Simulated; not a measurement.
**Sensitivity of the gradients in Rb2AgI3 to the input**

Cell: a computed structure from the Materials Project (it need not be an observed phase).

```cif
data_Rb2AgI3
_symmetry_space_group_name_H-M 'Pnma'
_symmetry_Int_Tables_number 62
_cell_length_a 10.3724
_cell_length_b 4.9326
_cell_length_c 20.1009
_cell_angle_alpha 90.000
_cell_angle_beta 90.000
_cell_angle_gamma 90.000
loop_
_atom_site_label
_atom_site_type_symbol
_atom_site_symmetry_multiplicity
_atom_site_Wyckoff_symbol
_atom_site_fract_x
_atom_site_fract_y
_atom_site_fract_z
Rb1 Rb 4 c 0.4197 0.7500 0.2119
Rb5 Rb 4 c 0.7442 0.7500 0.5422
Ag Ag 4 c 0.8625 0.7500 0.8638
I13 I 4 c 0.8144 0.7500 0.7234
I17 I 4 c 0.6201 0.7500 0.9293
I21 I 4 c 0.5050 0.7500 0.3973
```

One atom of each set is listed.

Reference run. The numbers come from a DFT calculation (PBE, plane waves and PAW, scalar-relativistic, 420 eV cutoff, Γ-centred 3×6×2 k-points, Fermi–Dirac smearing 0.02 eV).

(1) The input is changed as follows: `scf.eigensolver.kind`: not typed → davidson; `basis.ecutrho_ratio`: not typed → 4. What happens to V_zz (10²¹ V/m²) and η?

Results:

(1) 

| site | V_zz reference | η reference | V_zz changed | η changed |
| --- | --- | --- | --- | --- |
| Rb1 | -0.75 | 0.66 | -0.75 | 0.66 |
| Rb5 | -1.59 | 0.25 | -1.59 | 0.25 |
| Ag | -1.83 | 0.30 | -1.83 | 0.30 |
| I13 | 22.0 | 0.03 | 22.0 | 0.03 |
| I17 | 21.8 | 0.17 | 21.8 | 0.17 |
| I21 | 25.1 | 0.77 | 25.1 | 0.77 |

All printed values agree. SCF iterations: 7 and 7.

On the reference run: Without spin–orbit coupling the gradients at and beside I can be off by some per cent, at some sites by more.

Timing: of two timed runs behind this (inputs of 24 atoms), the shorter needed 8 min of wall time and the longer 9.5 min, on one thread of Arm Neoverse V1. Launch command: `dft run input.yaml --threads 1 --pin off --max-ram 3072MiB --backend cpu --events-out ev --progress --plain --runs-dir out`. The hosts were shared, so the times are rough. The program was a development build.
